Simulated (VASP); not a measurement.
CaCl2:

```
Ca Cl
1.0
     6.40524    0.00000    0.00000
     0.00000    6.40524    0.00000
     0.00000    0.00000    4.18433
Ca Cl
2 4
Direct
  0.00000 0.00000 0.00000
  0.50000 0.50000 0.50000
  0.19680 0.80320 0.50000
  0.30320 0.30320 0.00000
  0.80320 0.19680 0.50000
  0.69680 0.69680 0.00000
```

The cell comes from a database or a generator and needn't be the stable form of this composition.

| Quantity | Value |
| --- | --- |
| Program | VASP 6.6.1 |
| Task | relaxation of cell and atoms |
| Functional | PBEsol |
| Dispersion | D3(BJ) |
| Potentials or basis | VASP PAW PBE potentials, release 64 (Ca_sv, Cl) |
| Cutoff | 600 eV |
| k mesh | 4 × 4 × 7 |
| Occupations | fermi-dirac, width 0.05 eV |
| Spin | no spin polarisation |

At the start: pressure -2.0 GPa; volume 28.61 Å³/atom.

Where does the relaxation end?

Over 6 steps the energy falls by 10.8 meV/atom and the volume is 27.01 Å³/atom (-5.6 %); space group P4_2/mnm (No. 136, to 0.05 Å).

Step by step:
```tsv
step	energy change (eV)	largest force (eV/Å)	pressure (GPa)	volume (Å³)
1	0.0000	0.0438	-2.01	171.67
2	-0.0634	0.0370	-0.21	162.89
3	-0.0639	0.0459	0.06	162.07
4	-0.0638	0.0436	-0.05	162.29
5	-0.0645	0.0235	-0.06	162.18
6	-0.0647	0.0043	-0.05	162.07
```

Final structure:
```
Ca Cl
1.0
     6.27924    0.00000    0.00000
     0.00000    6.27924    0.00000
     0.00000    0.00000    4.11032
Ca Cl
2 4
Cartesian
  0.0000 0.0000 0.0000
  3.1396 3.1396 2.0552
  1.2372 5.0421 2.0552
  1.9024 1.9024 0.0000
  5.0421 1.2372 2.0552
  4.3768 4.3768 0.0000
```

Caveat: the PAW data sets were made with another functional, which shifts forces and pressure a little.

Timing: the PBEsol+D3(BJ) cell relaxation behind this (6 atoms in its input) took 20 min of wall time on one MPI rank of Intel Xeon Platinum 8559C (Emerald Rapids). Command: `mpirun -np 1 vasp_std > vasp.out`. The host was shared with other jobs.
